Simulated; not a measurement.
# Elastic constants of CdAg at 10 GPa (stress–strain coefficients): input and output

Theory: DFT PBEsol, scalar-relativistic, plane waves, PAW.

Launched with:
```bash
dft run input.yaml --threads 1 --pin off --max-ram 3072MiB --backend cpu --events-out ev --progress --plain --runs-dir out
```

Input (bare energies are in eV):
```yaml
crystal:
  lattice:
    - [3.2196272784, 0.0, 0.0]
    - [0.0, 3.2196272784, 0.0]
    - [0.0, 0.0, 3.2196272784]
  atoms:
    - { symbol: Cd, position: [0.5, 0.5, 0.5] }
    - { symbol: Ag, position: [0.0, 0.0, 0.0] }
basis:
  ecutwfc: 420
kpoints:
  mp_grid: { grid: [14, 14, 14] }
hamiltonian:
  xc: pbesol
scf:
  occupations: { method: fermi_dirac, width: 0.15 }
output:
  forces: true
  stress: true
  eigenvalues: true
elastic:
  mode: relaxed_ion
  amplitude: 0.005
```

From the output:
```
--- Elastic constants: 2 strain directions × 4 members + reference (group order 48) ---
  dense FFT box of the reference and of every strained cell: 24×24×24
  strains applied: 11, 23; error gains: componentwise 1.00 (the most a stress slope's error grows in a printed constant), spectral 1.73 (1 for all six strains in a standard setting)
  C = ∂σ_k/∂η_j (tension-positive GPa; Voigt order 11 22 33 23 13 12):
       154.063    147.330    147.330     -0.000     -0.000     -0.000
       147.330    154.063    147.330     -0.000     -0.000     -0.000
       147.330    147.330    154.063     -0.000     -0.000     -0.000
        -0.000      0.000     -0.000     85.310      0.000     -0.000
         0.000      0.000     -0.000      0.000     85.310      0.000
         0.000     -0.000     -0.000      0.000      0.000     85.310
  reference stress σ⁰ (GPa):    -10.000    -10.000    -10.000     -0.000     -0.000     -0.000
  C* (energy form; C + prestress term) asymmetry max|C*_kj − C*_jk| = 2.842e-14 GPa — a small one proves nothing (zero by symmetry where the batch's group is 432, −43m or m−3m); a large one is finite-difference/SCF noise where every solve ...
  moduli (Voigt/Reuss/Hill, GPa): K = 149.57/149.57/149.57   G = 52.53/7.95/30.24   E = 84.99   ν = 0.405
  mechanically stable: yes (min eigenvalue of sym C = 6.73 GPa)
  strain η (Voigt 11):  stress-route row diagonal C_11 = 154.06 GPa, energy-path curvature d²(F+E_count+ΔE)/dδ²/Ω₀ = 154.05 GPa
    cells at ±δ against ±2δ: C11 154.13 and 154.33 GPa, apart by 0.13 % of the column's largest entry
         δ    σ_11 (GPa) F (eV) n_scf n_hpsi n_pw
    -1.000e-2     -11.6144      -15706.3819888      10  141637    661   relax 0 steps, max|allowed force component| 4.50e-28 eV/Å
    -5.000e-3     -10.7888      -15706.3936547       4   94778    667   relax 0 steps, max|allowed force component| 5.36e-29 eV/Å
     5.000e-3      -9.2475      -15706.4145010       4   83989    672   relax 0 steps, max|allowed force component| 3.57e-28 eV/Å
     1.000e-2      -8.5278      -15706.4237535       7  112195    683   relax 0 steps, max|allowed force component| 3.16e-28 eV/Å
  strain η (Voigt 23):  stress-route row diagonal C_44 = 85.31 GPa, energy-path curvature d²(F+E_count+ΔE)/dδ²/Ω₀ = 90.32 GPa
    cells at ±δ against ±2δ: C44 85.29 and 85.24 GPa, apart by 0.06 % of the column's largest entry
         δ    σ_23 (GPa) F (eV) n_scf n_hpsi n_pw
    -1.000e-2      -0.8524      -15706.4035387       8  204341    670   relax 0 steps, max|allowed force component| 4.07e-28 eV/Å
    -5.000e-3      -0.4265      -15706.4042444       4  139316    672   relax 0 steps, max|allowed force component| 2.52e-29 eV/Å
     5.000e-3       0.4265      -15706.4042444       4  134159    672   relax 0 steps, max|allowed force component| 1.01e-28 eV/Å
     1.000e-2       0.8524      -15706.4035387       7  187240    670   relax 0 steps, max|allowed force component| 3.91e-28 eV/Å
```

Time: 52 s on 1 thread of Intel(R) Xeon(R) 6975P-C (Granite Rapids), with other jobs on the host, peak memory 0.64 GiB.

In a metal, frequencies and elastic constants depend on the k mesh and the smearing, soft modes and shear constants most. Other phases may be more stable at this pressure.

The least eigenvalue is 6.7 GPa; in a metal on this mesh the verdict on stability isn't firm within about 20 GPa or a tenth of the bulk modulus.